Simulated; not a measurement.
**Hf on a Si site in SiC**

Level of theory: PBEsol, no spin polarisation, scalar-relativistic; plane waves to 420 eV (PAW set soft_2), k-mesh 2×2×2 shifted by half a step.

The relaxed host crystal (Kohn–Sham gap 1.24 eV):

```
CELL_PARAMETERS angstrom
0.00000 2.17840 2.17840
2.17840 0.00000 2.17840
2.17840 2.17840 0.00000
ATOMIC_POSITIONS crystal
Si 0.25000 0.25000 0.25000
C 0.00000 0.00000 0.00000
```

Supercell of 32 atoms, rows of the matrix [[1,1,-3],[-3,1,1],[1,1,1]] times the cell vectors; Hf on a Si site at (0.250, 0.250, 0.250) in fractions of the cell above. Atoms are relaxed at the host's cell.

Problem. How does the lattice relax around the defect, and where do the electrons go?

Solution. Distances from the Hf atom (Å), by shell of the perfect crystal:

```
shell  perfect crystal  relaxed, charge 0
  4 C             1.89               2.08
```

```tsv
charge	gap of the cell on the mesh (eV)	carriers
0	2.29	none in the bands
```

On this mesh the host's own supercell has a gap of 2.58 eV.

Formation energy of the neutral defect: 1.97 eV, taking atoms from and to the elements' standard states (no corrections for gases), so it belongs to those chemical potentials alone.

Caveats: semilocal functionals make gaps too small, which shifts levels too; small supercell, so energies and levels can be off by tenths of an eV; the atoms kept the symmetry of the start, so a distorted state could lie lower.

Hafnium pushes its four carbon neighbours outward, from 1.89 to 2.08 Å, because its covalent radius is much larger than silicon's. The new bonds are still short for Hf–C, so the surrounding lattice probably holds them under compression, and this strain should account for part of the formation energy.

The absence of carriers follows from valence: hafnium, like silicon, brings four valence electrons, enough to fill the bonding states with carbon, while its remaining 5d states stay empty. The neutral substituent is therefore isovalent and neither donates nor accepts electrons. The gap narrows from 2.58 to 2.29 eV on the same mesh, which may reflect Hf 5d character mixing into the conduction states or the local strain. Both values lie well above the host's 1.24 eV because the mesh misses the band extrema, so the narrowing is no evidence of a level deep in the true gap.

The positive formation energy does not measure solubility: hafnium carbide is very stable, and equilibrium with it would make incorporation costlier than from hafnium metal.

Run times: 4 of the runs behind this (inputs of 2 to 32 atoms) needed 1.1 to 9.5 s of wall time each, on 8 threads of Arm Neoverse V1. Among them: PBEsol cell relaxation (2 atoms), 1.1 s; PBEsol single point (32 atoms), 1.9 s; PBEsol relaxation (32 atoms), 9.5 s. Launch command: `dft run input.yaml --threads 8 --pin off --max-ram 16384MiB --backend cpu --events-out ev --progress --plain --runs-dir out`. This isn't a like-for-like benchmark. The machines were shared with other jobs. The program was a development build.
